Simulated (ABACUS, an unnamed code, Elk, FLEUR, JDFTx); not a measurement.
# Fitting the PBE energy curve of BiTe

Symmetry: Fm-3m, No. 225, cubic system. Conventional cell: a = 6.470 Å, b = 6.470 Å, c = 6.470 Å, α = 90.00°, β = 90.00°, γ = 90.00°. Bi (site symmetry m-3m) is surrounded by 6 Te at 3.23 Å. Te (site symmetry m-3m) has 6 Bi at 3.23 Å as nearest neighbours.

The cell was scaled at fixed shape and fractions and run with JDFTx, PseudoDojo-SR-PBE-0.4.1-standard with smoothed tails, cutoff 1088 eV; PBE, k mesh 7 × 7 × 7 on the cell of 2 atoms, fermi-dirac occupations of 0.05 eV, no spin polarisation, no spin-orbit coupling. Energies are those that the program minimises, any entropy of the smearing included. For a metal such a mesh isn't converged to the digits shown.

| V (Å³/atom) | energy over the lowest row (meV/atom) |
| --- | --- |
| 31.8237 | 36.02 |
| 32.5008 | ? |
| 33.1779 | 8.40 |
| 33.8550 | 2.05 |
| 34.5321 | 0.00 |
| 35.2092 | 1.82 |
| 35.8863 | 7.10 |

Question: Fit the third-order Birch-Murnaghan form, give V0, B0 and B′, and predict the energy left open.

Answer: With y = (V0/V)^(2/3), E = E0 + (9 V0 B0/16) [(y - 1)³ B′ + (y - 1)² (6 - 4y)]. Least squares through the rows shown give V0 = 34.5405 Å³/atom, E0 = 0.00 meV, B0 = 46.51 GPa (1 eV/Å³ = 160.218 GPa) and B′ = 4.48, with a largest miss of 0.01 meV. At V = 32.5008 the form with these constants gives 19.54 meV; the run gave 19.53 meV an atom. Other set-ups at this level, from all their volumes (Å³/atom, GPa): ABACUS, PseudoDojo NC SR 0.4.1 PBE standard, plane waves: V0 34.532, B0 46.56; the unnamed code, unnamed-code PAW (earlier soft set): V0 34.511, B0 46.49; Elk, all-electron APW+lo, large basis: V0 34.536, B0 46.56; FLEUR, all-electron, FLAPW: V0 34.529, B0 46.44.

The curve describes a fairly soft solid whose energy rises faster on compression than on expansion, as the positive B′ requires. The softness fits long bonds between large, polarisable atoms, in which the p electrons are shared among six neighbours instead of forming localised two-centre bonds. Compared with rock-salt PbTe, BiTe has an extra valence electron per formula unit. This electron must enter states of largely cation p, antibonding character, which makes the undistorted crystal a metal and probably weakens its bonding.

The close agreement with the all-electron results suggests that the pseudopotentials add little error to the volume or stiffness, but it doesn't test PBE itself against experiment. The omitted energy lies inside the fitted range, so its recovery confirms a smooth curve rather than reliable extrapolation to high pressure. Nor does a minimum under uniform scaling establish that the cubic structure is stable against shear, off-centre displacements or transformation to the layered structure known for BiTe.

Wall-clock times with 2 atoms in the input, where recorded: PBE equation of state in the unnamed code, 9.5 s on one thread of Intel Xeon at 2.3 GHz. The hosts were shared, and the unnamed code was a development build.
